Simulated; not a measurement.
ZrO2 (Pnma) from a database of computed structures was relaxed with 3 functionals, cell and atoms free, the symmetry of the start kept (meshes: PBE 4×4×6, r2SCAN 4×4×6, PBEsol 4×4×6). No spin polarisation and no zero-point or thermal motion.

The PBE result:
```
Zr O
1.0
     5.87165    0.00000    0.00000
     0.00000    5.40594    0.00000
     0.00000    0.00000    5.03747
Zr O
4 8
Direct
  0.85888 0.25000 0.41563
  0.64112 0.75000 0.91563
  0.35888 0.25000 0.08437
  0.14112 0.75000 0.58437
  0.62045 0.01379 0.21903
  0.87955 0.98621 0.71903
  0.62045 0.48621 0.21903
  0.87955 0.51379 0.71903
  0.12045 0.01379 0.28097
  0.37955 0.98621 0.78097
  0.12045 0.48621 0.28097
  0.37955 0.51379 0.78097
```

Space group Pnma (No. 62), orthorhombic; a = 5.872 Å, b = 5.406 Å, c = 5.037 Å in the conventional setting, 13.32 Å³ an atom. Zr is surrounded by 6 O at 2.09–2.14 Å; O is surrounded by 3 Zr at 2.09–2.14 Å.

**Question.** Order the functionals by the relaxed volume, smallest first.
A. r2SCAN
B. PBEsol
C. PBE

**Answer.** B (12.85 Å³/atom), A (13.01 Å³/atom), C (13.32 Å³/atom).

**Question.** How does the cell change with PBEsol?

**Answer.** a = 5.795 Å, b = 5.359 Å, c = 4.965 Å; the volume differs by -3.6 % from PBE's. Zr is surrounded by 6 O at 2.08–2.11 Å; O is surrounded by 3 Zr at 2.08–2.11 Å.

**Question.** What lattice does r2SCAN give?

**Answer.** a = 5.822 Å, b = 5.383 Å, c = 4.983 Å; the volume differs by -2.3 % from PBE's. Around Zr lie 6 O at 2.09–2.12 Å; around O lie 3 Zr at 2.09–2.12 Å.

Wall times with 12 atoms in the input: PBE band structure, 11 s; PBEsol relaxation, 21 s; r2SCAN relaxation, 23 s; PBE relaxation, 25 s. They ran on one NVIDIA H100 GPU, with 2 threads of AMD EPYC 7R13 (Zen 3). This isn't a like-for-like benchmark. The hosts were shared, and the program was a development build.
